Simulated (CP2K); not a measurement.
Runs of CP2K 2026.2 on MnBr2. Symmetry: P-3m1, No. 164, trigonal system. Conventional cell: a = 3.820 Å, b = 3.820 Å, c = 6.190 Å, α = 90.00°, β = 90.00°, γ = 120.00°. Br (site symmetry 3m) is surrounded by 3 Mn at 2.69 Å. Mn (site symmetry -3m) has 6 Br at 2.69 Å as nearest neighbours. 

```csv
task,level,potentials or basis,cell,k mesh,smearing,EPS_DEFAULT,EPS_SCF,k points reduced by the point group,NBUFFER,NGRIDS,gap on the mesh (eV),pressure (GPa),moment (μB),largest force (eV/Å)
band structure,r2SCAN,"POTENTIAL_UZH Br GTH-SCAN-q7, Mn GTH-SCAN-q15; TZVP-MOLOPT-SCAN-GTH, TZVP-MOLOPT-SR-GTH basis",as given,8 × 8 × 5,fermi-dirac 0.05 eV,1.0E-9,1.0E-6,yes,6,5,3.00,0.6,5.00,0.17
band structure,LDA,"GTH_POTENTIALS Br GTH-PADE-q7, Mn GTH-PADE-q15; TZVP-MOLOPT-PBE-GTH, TZVP-MOLOPT-SR-GTH basis",as given,8 × 8 × 5,fermi-dirac 0.05 eV,1.0E-9,1.0E-6,yes,6,4,1.42,-3.3,5.00,0.52
band structure,SCAN,"POTENTIAL_UZH Br GTH-SCAN-q7, Mn GTH-SCAN-q15; TZVP-MOLOPT-SCAN-GTH, TZVP-MOLOPT-SR-GTH basis",as given,8 × 8 × 5,fermi-dirac 0.1 eV,1.0E-9,1.0E-6,yes,6,4,2.99,(a),5.00,0.19
relaxation of cell and atoms,LDA,"GTH_POTENTIALS Br GTH-PADE-q7, Mn GTH-PADE-q15; TZVP-MOLOPT-PBE-GTH, TZVP-MOLOPT-SR-GTH basis",relaxed,6 × 6 × 4,fermi-dirac 0.05 eV,1.0E-10,5.0E-6,-,5,5,1.12,0.0,5.00,0.01
band structure,r2SCAN,"POTENTIAL_UZH Br GTH-SCAN-q7, Mn GTH-SCAN-q15; TZVP-MOLOPT-SCAN-GTH, TZVP-MOLOPT-SR-GTH basis",as given,8 × 8 × 5,fermi-dirac 0.05 eV,1.0E-10,1.0E-6,yes,6,5,3.00,0.6,5.00,0.17
band structure,LDA,"GTH_POTENTIALS Br GTH-PADE-q7, Mn GTH-PADE-q15; TZVP-MOLOPT-PBE-GTH, TZVP-MOLOPT-SR-GTH basis",as given,8 × 8 × 5,fermi-dirac 0.1 eV,1.0E-9,1.0E-6,yes,6,4,1.42,-3.3,5.00,0.52
band structure,TASK,"POTENTIAL_UZH Br GTH-SCAN-q7, Mn GTH-SCAN-q15; TZVP-MOLOPT-SCAN-GTH, TZVP-MOLOPT-SR-GTH basis",as given,8 × 8 × 5,fermi-dirac 0.1 eV,1.0E-9,1.0E-6,yes,6,4,4.07,(b),5.00,0.02
```

Alike in all rows: spin collinear, ferromagnetic start.

Estimate the missing entries.

(a) 0.4; (b) 7.3.

Caveats: the basis of atomic orbitals isn't converged, which shifts pressures, moduli and gaps; the cell's inner coordinates are idealised or old, which leaves forces on the atoms (some runs); the potentials were made for another functional, which shifts forces and pressure (some runs).

A k mesh can miss the band edges, and the runs leave out spin-orbit coupling on Br.

Not every run made on this cell is shown here.

Wall time of the runs with 3 atoms in the input: LDA band structure (2 runs), 47 to 74 s each; r2SCAN band structure (2 runs), 96 s to 2.2 min each; SCAN band structure, 1.9 min; TASK band structure, 2.9 min; LDA cell relaxation, 21 min. They ran on one thread of various AMD EPYC and Arm Neoverse processors. Launch command of the longest: `OMP_NUM_THREADS=1 cp2k.psmp -i mnbr2_vcrelax.inp -o mnbr2_vcrelax.out`. The times give a sense of scale, and aren't a controlled comparison. The hosts were shared with other jobs, which can slow a run.
